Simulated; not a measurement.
**GaAs (F-43m), frozen normal mode**

Level of theory: DFT r2SCAN, scalar-relativistic, plane waves, PAW. The runs took a 500 eV cutoff, a Γ-centred 8×8×8 mesh and Gaussian smearing (0.05 eV). No spin polarisation. Energies are free energies at this smearing, counted from the undisturbed cell; pressure is positive in compression.

Reference structure (relaxed at this level):

```yaml
crystal:
  lattice:
    - [0.00000, 2.83320, 2.83320]
    - [2.83320, 0.00000, 2.83320]
    - [2.83320, 2.83320, 0.00000]
  atoms:
    - { symbol: Ga, position: [0.00000, 0.00000, 0.00000] }
    - { symbol: As, position: [0.75000, 0.75000, 0.75000] }
```

A zone-centre mode of this cell is frozen in: each atom moves by x times its row below, so x is the largest displacement.
```
atom ux uy uz
 Ga1  0.000  0.000   1.000
 As2  0.000  0.000  -0.931
```

| x (Å) | ΔE (meV/cell) | force along the mode (eV/Å) | pressure (GPa) | gap on the mesh (eV) |
| --- | --- | --- | --- | --- |
| -0.1200 | 245.4 | 4.00 | 1.5 | 0.41 |
| -0.0600 | 62.4 | 2.07 | 0.4 | 0.64 |
| 0.0000 | 0.0 | 0.00 | 0.0 | 0.96 |
| 0.0150 | 3.9 | -0.52 | 0.0 | 0.87 |
| 0.0300 | 15.7 | -1.04 | 0.1 | 0.79 |
| 0.0450 | 35.2 | -1.56 | 0.2 | 0.71 |
| 0.0750 | 97.2 | -2.57 | 0.6 | 0.57 |
| 0.0900 | 139.4 | -3.06 | 0.9 | 0.51 |
| 0.1050 | 188.9 | -3.54 | 1.2 | 0.45 |

By symmetry 0.1200 repeats -0.1200, -0.0900 repeats 0.0900, 0.0600 repeats -0.0600, -0.0300 repeats 0.0300 in energy, with the opposite slope along the path.

Cost: 9 of the runs behind this (r2SCAN single point; inputs of 2 atoms) took 5.6 to 11 s of wall time each (median 9.1 s), on 1 to 2 threads of Arm Neoverse V1. Launch command of the longest: `dft run input.yaml --threads 2 --pin off --max-ram 5120MiB --backend cpu --events-out ev --progress --plain --runs-dir out`. The hosts were shared with other jobs. The program was a development build.
